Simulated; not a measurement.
# Electrons against holes in CsO, calculated with an electronic-structure code

Space group Immm (No. 71), 4 atoms in the cell of the first input below: a = 5.397 Å, b = 5.397 Å, c = 5.397 Å, α = 132.82°, β = 106.71°, γ = 91.88°.

The structure is a measured one, not always of the ambient phase, with its volume kept and shape and atoms relaxed (pressure -0.7 GPa with this functional, without spin–orbit coupling). Functional: PBEsol.

Spin–orbit coupling is left out. Kohn–Sham gap between the band edges found on a fine mesh: 1.66 eV.

Levels at points 0.012 Å⁻¹ about the band edges give the masses:

```yaml
crystal:
  lattice:
    - [-2.1599588916, 3.2211531417, 3.7531269755]
    - [2.1599588916, -3.2211531417, 3.7531269755]
    - [2.1599588916, 3.2211531417, -3.7531269755]
  atoms:
    - { symbol: Cs, position: [0.2570756474, 0.2570756474, 0.0] }
    - { symbol: Cs, position: [0.7429243526, 0.7429243526, 0.0] }
    - { symbol: O, position: [0.6151969181, 0.0, 0.6151969181] }
    - { symbol: O, position: [0.3848030819, 0.0, 0.3848030819] }
basis:
  ecutwfc: 420
  ecutrho_ratio: 4
kpoints:
  mp_grid: { grid: [10, 10, 10] }
hamiltonian:
  xc: pbesol
scf:
  occupations: { method: gaussian, width: 0.05 }
output:
  forces: true
  stress: true
  eigenvalues: true
  eigenstates:
    kpoints:
      - [0.0, 0.0, 0.0]
      - [-0.004125218, 0.004125218, 0.004125218]
      - [0.004125218, -0.004125218, -0.004125218]
      - [0.006151949, -0.006151949, 0.006151949]
      - [-0.006151949, 0.006151949, -0.006151949]
      - [0.007167945, 0.007167945, -0.007167945]
      - [-0.007167945, -0.007167945, 0.007167945]
      - [0.001433116, -0.001433116, 0.007267054]
      - [-0.001433116, 0.001433116, -0.007267054]
      - [0.002151533, 0.007985472, -0.002151533]
      - [-0.002151533, -0.007985472, 0.002151533]
      - [0.009418587, 0.000718417, -0.000718417]
      - [-0.009418587, -0.000718417, 0.000718417]
      - [0.005308549, 0.002968281, 0.00179511]
      - [-0.005308549, -0.002968281, -0.00179511]
      - [0.098434513, -0.098440632, 0.098425714]
      - [0.094309295, -0.094315414, 0.102550932]
      - [0.102559731, -0.102565849, 0.094300496]
      - [0.104586462, -0.104592581, 0.104577663]
      - [0.092282564, -0.092288682, 0.092273765]
      - [0.105602458, -0.091272687, 0.091257769]
      - [0.091266569, -0.105608576, 0.105593658]
      - [0.099867629, -0.099873748, 0.105692768]
      - [0.097001397, -0.097007516, 0.091158659]
      - [0.100586046, -0.09045516, 0.096274181]
      - [0.09628298, -0.106426103, 0.100577247]
      - [0.1078531, -0.097722215, 0.097707297]
      - [0.089015926, -0.099159049, 0.099144131]
      - [0.103743062, -0.095472351, 0.100220824]
      - [0.093125964, -0.101408912, 0.096630604]
    de_dk: true
    e_range: [-1.430738394846, 1.436044620916]
```

```bash
dft run input.yaml --threads 4 --pin off --max-ram 9216MiB --backend cpu --events-out ev --progress --plain --runs-dir out
```

Time: 6 s on 4 threads of Arm Neoverse V2 (shared host), peak memory 0.59 GiB.

Edges at k = (0.000, 0.000, 0.000) and (0.098, -0.098, 0.098); masses in electron masses along fixed Cartesian directions (which need not be the axes of a valley), negative for hole-like bands, for at most the three nearest levels of the same spin at these k-points, within 0.3 eV:

```csv
edge,band,from the edge (meV),degeneracy,x,y,z,111
conduction,1,0,1,0.551,0.747,0.473,0.566
```

These curvatures agree with the slopes at the same points. They hold at the edge alone, and further out the bands need not be parabolic.

Masses are left out for the valence bands: curvatures from levels and from slopes, or those of degenerate partners, don't bear each other out.

The states of the whole zone with their velocity products:

```yaml
crystal:
  lattice:
    - [-2.1599588916, 3.2211531417, 3.7531269755]
    - [2.1599588916, -3.2211531417, 3.7531269755]
    - [2.1599588916, 3.2211531417, -3.7531269755]
  atoms:
    - { symbol: Cs, position: [0.2570756474, 0.2570756474, 0.0] }
    - { symbol: Cs, position: [0.7429243526, 0.7429243526, 0.0] }
    - { symbol: O, position: [0.6151969181, 0.0, 0.6151969181] }
    - { symbol: O, position: [0.3848030819, 0.0, 0.3848030819] }
basis:
  ecutwfc: 420
  ecutrho_ratio: 4
kpoints:
  mp_grid: { grid: [10, 10, 10] }
hamiltonian:
  xc: pbesol
scf:
  occupations: { method: gaussian, width: 0.05 }
output:
  forces: true
  stress: true
  eigenvalues: true
  states_by_energy: { minimum_broadening: 0.05 }
```

```bash
dft run input.yaml --threads 4 --pin off --max-ram 9216MiB --backend cpu --events-out ev --progress --plain --runs-dir out
```

Time: 5.7 min on 4 threads of Arm Neoverse V2, on a shared host, peak memory 1.8 GiB.

From that table, at a constant relaxation time τ with Fermi–Dirac weights and rigid bands:

| T (K) | doping (cm⁻³) | μ − E_F (eV) | σ_xx/τ (10²⁰/Ω m s) | S_xx (μV/K) | Lorenz (10⁻⁸ V²/K²) | ħω_p,xx (eV) |
| --- | --- | --- | --- | --- | --- | --- |
| 600 | n 1e19 | 0.733 | 0.00466 | -383 | 1.78 | 0.151 |
| 600 | p 1e19 | -0.683 | 0.000947 | 464 | 1.84 | 0.068 |
| 600 | n 1e20 | 0.874 | 0.0458 | -194 | 1.85 | 0.473 |
| 600 | p 1e20 | -0.810 | 0.00934 | 270 | 1.87 | 0.214 |
| 600 | n 1e21 | 1.162 | 0.375 | -61 | 2.37 | 1.355 |
| 600 | p 1e21 | -0.996 | 0.0821 | 109 | 2.07 | 0.634 |

A solid of this composition melts, sublimes or decomposes by about 870 K (handbook value), so the run's rows at 900 K, above that, are left out.

Which of the dopings listed at 600 K has the largest power factor S²σ/τ along x?

n 1e19: 0.68, p 1e19: 0.2, n 1e20: 1.7, p 1e20: 0.68, n 1e21: 1.4, p 1e21: 0.97 (10¹¹ W/m K² s), so n 1e20 cm⁻³, if τ is the same for all.

Caveats: changes of phase at these temperatures weren't checked; no scattering is computed, and the gap isn't corrected; no spin-orbit coupling, which matters for these elements.

At each listed doping, electrons give the larger conductivity per relaxation time along x and holes the larger thermopower. The higher thermopower doesn't make up for the holes' lower band velocities, so electrons keep the larger power factor throughout, though the lead narrows with doping. The contrast fits an ionic peroxide: the highest valence states are filled π* orbitals of O₂²⁻ units, which overlap weakly across the large Cs⁺ ions. The conduction edge is more dispersive, probably through Cs s and d states mixed with O–O σ*.

For electrons the power factor peaks within the listed dopings, near n 1e20, where falling thermopower begins to outweigh rising conductivity. For holes it is still rising at p 1e21, so their optimum isn't bracketed. The electron advantage is one of band structure and needn't carry over to measured transport: in peroxides a hole can localise on one O₂ unit as superoxide, and an added electron can enter σ* and stretch the O–O bond, so either carrier may move by polaron hopping instead.
